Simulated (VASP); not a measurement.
# WS2 (Tungstenite) (P6_3/mmc) in VASP: settings compared, part 2 of 3

VASP 6.6.1.

**3. Relaxation of cell and atoms, PBE**

This run uses another cell than the first one, of 18.24 Å³/atom, 0.958 times its volume.

File INCAR:

```
SYSTEM = WS2
ALGO = Normal
EDIFF = 1E-6
EDIFFG = -0.01
ENCUT = 300
GGA = PE
IBRION = 2
ISIF = 3
ISMEAR = 0
KPAR = 2
LASPH = .TRUE.
LCHARG = .FALSE.
LREAL = .FALSE.
LWAVE = .FALSE.
NELM = 80
NSW = 90
PREC = Accurate
SIGMA = 0.03
```

File KPOINTS:

```
k-points
0
G
  6 6 2
  0 0 0
```

File POSCAR:

```
WS2
1.0
    3.1800000000      0.0000000000      0.0000000000
   -1.5900000000      2.7539607840      0.0000000000
    0.0000000000      0.0000000000     12.5000000000
W S
2 4
Direct
    0.3333333333      0.6666666667      0.2500000000
    0.6666666667      0.3333333333      0.7500000000
    0.3333333333      0.6666666667      0.6250000000
    0.6666666667      0.3333333333      0.1250000000
    0.3333333333      0.6666666667      0.8750000000
    0.6666666667      0.3333333333      0.3750000000
```

Potentials or basis: VASP PAW PBE potentials, release 64 (W, S).

Command:

```sh
> cat potpaw_PBE.64/W/POTCAR potpaw_PBE.64/S/POTCAR > POTCAR
> mpirun -np 2 vasp_std > vasp.out
```

OUTCAR:

```text
SYSTEM = WS2
   EDIFF = 1E-6
   EDIFFG = -0.01
   ENCUT = 300
   GGA = PE
   IBRION = 2
   ISIF = 3
   ISMEAR = 0
   LASPH = .TRUE.
   LREAL = .FALSE.
   NELM = 80
   NSW = 90
   PREC = Accurate

 ion  position               nearest neighbor table
   1  0.333  0.667  0.250-   4 2.41   6 2.41   4 2.41   6 2.41   4 2.41   6 2.41
   2  0.667  0.333  0.750-   3 2.41   5 2.41   3 2.41   5 2.41   3 2.41   5 2.41
   3  0.333  0.667  0.625-   2 2.41   2 2.41   2 2.41
   4  0.667  0.333  0.125-   1 2.41   1 2.41   1 2.41
   5  0.333  0.667  0.875-   2 2.41   2 2.41   2 2.41
   6  0.667  0.333  0.375-   1 2.41   1 2.41   1 2.41

  LATTYP: Found a hexagonal cell.
 ALAT       =     3.1800000000
 C/A-ratio  =     3.9308176101

  Lattice vectors:

 A1 = (   3.1800000000,   0.0000000000,   0.0000000000)
 A2 = (  -1.5900000000,   2.7539607840,   0.0000000000)
 A3 = (   0.0000000000,   0.0000000000,  12.5000000000)

Analysis of symmetry for initial positions (statically):
=====================================================================
 Subroutine PRICEL returns:
 Original cell was already a primitive cell.

 Routine SETGRP: Setting up the symmetry group for a
 hexagonal supercell.

 Subroutine GETGRP returns: Found 24 space group operations
 (whereof 12 operations were pure point group operations)
 out of a pool of 24 trial point group operations.

The static configuration has the point symmetry D_3d.
 The point group associated with its full space group is D_6h.

Analysis of symmetry for dynamics (positions and initial velocities):
=====================================================================
 Subroutine PRICEL returns:
 Original cell was already a primitive cell.

 Routine SETGRP: Setting up the symmetry group for a
 hexagonal supercell.

 Subroutine GETGRP returns: Found 24 space group operations
 (whereof 12 operations were pure point group operations)
 out of a pool of 24 trial point group operations.

The dynamic configuration has the point symmetry D_3d.
 The point group associated with its full space group is D_6h.
[... 121 lines left out ...]
   GGA     = PE    functional components
   LHFCALC =     F    Hartree Fock is set to
   AEXX    =    0.0000 exact exchange contribution
   IVDW    =     0    specifies the selected vdW correction
   LEPSILON=     F    determine dielectric tensor
   LRPA    =     F    only Hartree local field effects (RPA)
 conjugate gradient relaxation of ions
 non-spin polarized calculation
 Gauss-broadening in eV      SIGMA  =   0.03
  energy-cutoff  :      300.00
  volume of cell :      109.47
 maximum number of plane-waves:      1320
 NGX is ok and might be reduce to    18
   NGX =  9   NGY =  9   NGZ = 35

--------------------------------------- Ionic step        1  -------------------------------------------

 number of electron      36.0000015 magnetization

 Free energy of the ion-electron system (eV)
  ---------------------------------------------------
  ext. energy  EPLUGINS =         0.00000000
  ---------------------------------------------------
  free energy    TOTEN  =       -47.34016055 eV

  energy without entropy =      -47.34016055  energy(sigma->0) =      -47.34016055

------------------------ aborting loop because EDIFF is reached ----------------------------------------

  FORCE on cell =-STRESS in cart. coord.  units (eV):
  Direction    XX          YY          ZZ          XY          YZ          ZX
  --------------------------------------------------------------------------------------
  -------------------------------------------------------------------------------------
  Total        0.2926256      0.2926256      1.6343519      0.0000000      0.0000000      0.0000000
  in kB        4.2828025      4.2828025     23.9200045      0.0000000      0.0000000      0.0000000
  external PRESSURE =      10.8285365 kB  Pullay stress =       0.0000000 kB
[... 101 lines left out ...]
  FREE ENERGIE OF THE ION-ELECTRON SYSTEM (eV)
  ---------------------------------------------------
  free  energy   TOTEN  =       -47.3446462038 eV

  energy  without entropy=      -47.3446462038  energy(sigma->0) =      -47.34464620

[... ionic steps 4 to 10 ...]

--------------------------------------- Ionic step       11  -------------------------------------------

 number of electron      36.0000030 magnetization

------------------------ aborting loop because EDIFF is reached ----------------------------------------
[... 75 lines left out ...]
--------------------------------------- Ionic step       13  -------------------------------------------

 number of electron      36.0000031 magnetization

 Free energy of the ion-electron system (eV)
  ---------------------------------------------------
  ext. energy  EPLUGINS =         0.00000000
  ---------------------------------------------------
  free energy    TOTEN  =       -47.36736780 eV

  energy without entropy =      -47.36736780  energy(sigma->0) =      -47.36736780

 E-fermi :   5.4462     XC(G=0): -10.2847

 val. band max:        5.3199587006   @ k =   0.0000   0.0000   0.0000
 cond. band min:       6.6240239852   @ k =   0.1667   0.1667   0.0000
 fundamental gap:      1.3040652845
 Fermi energy:         5.4462246132

 k-point     1 :       0.0000    0.0000    0.0000
  band No.  band energies     occupation
      1      -9.9034      2.00000
      2      -9.8039      2.00000
      3      -8.3875      2.00000
      4      -8.1935      2.00000
      5      -1.7575      2.00000
      6      -1.1755      2.00000
[... 372 lines left out ...]
  FREE ENERGIE OF THE ION-ELECTRON SYSTEM (eV)
  ---------------------------------------------------
  free  energy   TOTEN  =       -47.3673677969 eV

  energy  without entropy=      -47.3673677969  energy(sigma->0) =      -47.36736780

 reached required accuracy - stopping structural energy minimisation
```

OSZICAR:

```text
N       E                     dE             d eps       ncg     rms          rms(c)
DAV:   1     0.137441370875E+03    0.13744E+03   -0.12096E+04   616   0.932E+02
DAV:   2    -0.397523945361E+02   -0.17719E+03   -0.17310E+03   870   0.231E+02
DAV:   3    -0.499951275704E+02   -0.10243E+02   -0.10201E+02   806   0.592E+01
[... 121 lines left out ...]
DAV:   4    -0.473673738294E+02    0.35960E-04   -0.11596E-04   840   0.571E-02    0.178E-02
DAV:   5    -0.473673704298E+02    0.33996E-05   -0.18316E-05   870   0.232E-02    0.168E-02
DAV:   6    -0.473673693157E+02    0.11140E-05   -0.11851E-06   392   0.754E-03    0.706E-03
DAV:   7    -0.473673677884E+02    0.15273E-05   -0.59858E-07   320   0.462E-03    0.250E-03
DAV:   8    -0.473673677969E+02   -0.84451E-08   -0.87910E-08   326   0.223E-03
  13 F= -.47367368E+02 E0= -.47367368E+02  d E =-.886155E-04
```

CONTCAR:

```text
WS2
   1.00000000000000
     3.1777072336293153   -0.0000000000000000    0.0000000000000000
    -1.5888536168146576    2.7519751900781344   -0.0000000000000000
    -0.0000000000000000    0.0000000000000000   13.1472759754977808
  W               S
     2     4
Direct
     0.3333333332999970    0.6666666667000030    0.2500000000000000
     0.6666666667000030    0.3333333332999970    0.7500000000000000
     0.3333333332999970    0.6666666667000030    0.6305755529032210
     0.6666666667000030    0.3333333332999970    0.1305755529032207
     0.3333333332999970    0.6666666667000030    0.8694244470967790
     0.6666666667000030    0.3333333332999970    0.3694244470967793

  0.00000000E+00  0.00000000E+00  0.00000000E+00
  0.00000000E+00  0.00000000E+00  0.00000000E+00
  0.00000000E+00  0.00000000E+00  0.00000000E+00
  0.00000000E+00  0.00000000E+00  0.00000000E+00
  0.00000000E+00  0.00000000E+00  0.00000000E+00
  0.00000000E+00  0.00000000E+00  0.00000000E+00
```

Run time: 2.2 min. Hardware: 2 MPI ranks of Intel Xeon Platinum 8259CL at 2.50GHz (Skylake/Cascade Lake), shared host; peak memory 0.16 GiB.

Results:

```
Free energy                            : -47.3674 eV
Relaxed volume                         : 19.16 Å³/atom
Relaxed cell                           : a = 3.178 Å, b = 3.178 Å, c = 13.147 Å, α = 90.00°, β = 90.00°, γ = 120.00°
Space group after relaxing (to 0.05 Å) : P6_3/mmc (No. 194)
Energy gained by relaxing              : 4.5 meV/atom
Ionic steps                            : 13
Pressure after relaxing                : 0.0 GPa
Band gap on the k mesh                 : 1.30 eV, indirect (least direct gap 1.78 eV)
```

Forces on the atoms (eV/Å):
```
W    0.000  0.000  0.000
W    0.000  0.000  0.000
S    0.000  0.000 -0.002
S    0.000  0.000 -0.002
S    0.000  0.000  0.002
S    0.000  0.000  0.002
```

The path:
| step | energy change (eV) | largest force (eV/Å) | pressure (GPa) | volume (Å³) |
| --- | --- | --- | --- | --- |
| 1 | 0.0000 | 0.0766 | 1.08 | 109.47 |
| 2 | 0.0072 | 0.4394 | -2.25 | 111.43 |
| 3 | -0.0045 | 0.1247 | -0.23 | 110.21 |
| 4 | -0.0085 | 0.1268 | 0.09 | 110.27 |
| 5 | -0.0104 | 0.1294 | 0.45 | 110.32 |
| 6 | -0.0137 | 0.1125 | 0.37 | 110.75 |
| 7 | -0.0210 | 0.0587 | 0.17 | 112.06 |
| 8 | -0.0251 | 0.0545 | -0.14 | 114.69 |
| 9 | -0.0253 | 0.0369 | -0.10 | 114.26 |
| 10 | -0.0271 | 0.0209 | -0.19 | 115.05 |
| 11 | -0.0271 | 0.0210 | -0.17 | 115.07 |
| 12 | -0.0267 | 0.0596 | 0.49 | 114.74 |
| 13 | -0.0272 | 0.0022 | 0.01 | 114.97 |

Final structure:
```cif
data_structure
_symmetry_space_group_name_H-M 'P 1'
_symmetry_Int_Tables_number 1
_cell_length_a 3.1777
_cell_length_b 3.1777
_cell_length_c 13.1473
_cell_angle_alpha 90.000
_cell_angle_beta 90.000
_cell_angle_gamma 120.000
_cell_volume 114.97
loop_
_atom_site_label
_atom_site_type_symbol
_atom_site_fract_x
_atom_site_fract_y
_atom_site_fract_z
_atom_site_occupancy
W1 W 0.33333 0.66667 0.25000 1
W2 W 0.66667 0.33333 0.75000 1
S1 S 0.33333 0.66667 0.63058 1
S2 S 0.66667 0.33333 0.13058 1
S3 S 0.33333 0.66667 0.86942 1
S4 S 0.66667 0.33333 0.36942 1
```

Levels at points of the mesh, in eV from the valence-band top:
| k point | band 15 | band 16 | band 17 | band 18 | band 19 | band 20 | band 21 | band 22 |
| --- | --- | --- | --- | --- | --- | --- | --- | --- |
| (0.00, 0.00, 0.00) | -2.01 | -1.72 | -0.86 | 0.00 | 2.48 | 2.48 | 2.48 | 2.48 |
| (0.50, 0.00, 0.00) | -1.71 | -1.63 | -1.40 | -1.32 | 2.41 | 2.43 | 2.78 | 2.94 |
| (0.00, 0.00, 0.50) | -2.02 | -2.02 | -0.28 | -0.28 | 2.48 | 2.48 | 2.48 | 2.48 |
| (0.50, 0.00, 0.50) | -1.67 | -1.67 | -1.36 | -1.36 | 2.42 | 2.42 | 2.87 | 2.87 |

Caveat: the cutoff is under 1.25 times the usual one of these potentials, so pressure, stress and relaxed cells hold a basis-set (Pulay) error; spin-orbit coupling is left out, which moves the levels of the heavy elements; this functional lacks dispersion, which binds the layers, so the pressure and a relaxed spacing across them are unreliable. Zero-point motion and thermal expansion aren't in these numbers.

[end of part 2 of 3]
